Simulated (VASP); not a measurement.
Crystal: HgS.

```xyz
2
Lattice="0.0000 2.9259 2.9259 2.9259 0.0000 2.9259 2.9259 2.9259 0.0000" Properties=species:S:1:pos:R:3 pbc="T T T"
Hg    0.0000    0.0000    0.0000
S     4.3888    4.3888    4.3888
```

Measurements of this composition are mostly on another form, of space group No. 152.

```yaml
Program: VASP 6.6.1
Task: relaxation of cell and atoms
Functional: optB88-vdW
Potentials_or_basis: VASP PAW PBE potentials, release 64 (Hg, S)
Cutoff: 600 eV
k_mesh: 8 × 8 × 8
Occupations: fermi-dirac, width 0.05 eV
Spin: no spin polarisation
```

At the start: pressure 4.5 GPa; volume 25.05 Å³/atom.

Problem. Where does the relaxation end?

Solution. Over 3 steps the energy falls by 24.1 meV/atom and the volume is 26.88 Å³/atom (+7.3 %); space group F-43m (No. 216, to 0.05 Å).

The path:
```tsv
step	energy change (eV)	largest force (eV/Å)	pressure (GPa)	volume (Å³)
1	0.0000	0.0000	4.50	50.09
2	-0.0408	0.0000	-1.51	55.38
3	-0.0482	0.0000	0.03	53.76
```

Final structure:
```cif
data_structure
_symmetry_space_group_name_H-M 'P 1'
_symmetry_Int_Tables_number 1
_cell_length_a 4.2364
_cell_length_b 4.2364
_cell_length_c 4.2364
_cell_angle_alpha 60.000
_cell_angle_beta 60.000
_cell_angle_gamma 60.000
_cell_volume 53.76
loop_
_atom_site_label
_atom_site_type_symbol
_atom_site_fract_x
_atom_site_fract_y
_atom_site_fract_z
_atom_site_occupancy
Hg1 Hg 0.00000 0.00000 0.00000 1
S1 S 0.75000 0.75000 0.75000 1
```

Caveat: the PAW data sets were made with another functional, which shifts forces and pressure a little.

The optB88-vdW cell relaxation behind this (2 atoms in its input) took 3.4 min on one MPI rank of Intel Xeon 6975P-C (Granite Rapids). Launch command: `mpirun -np 1 vasp_std > vasp.out`. The host was shared with other jobs, which can slow a run.
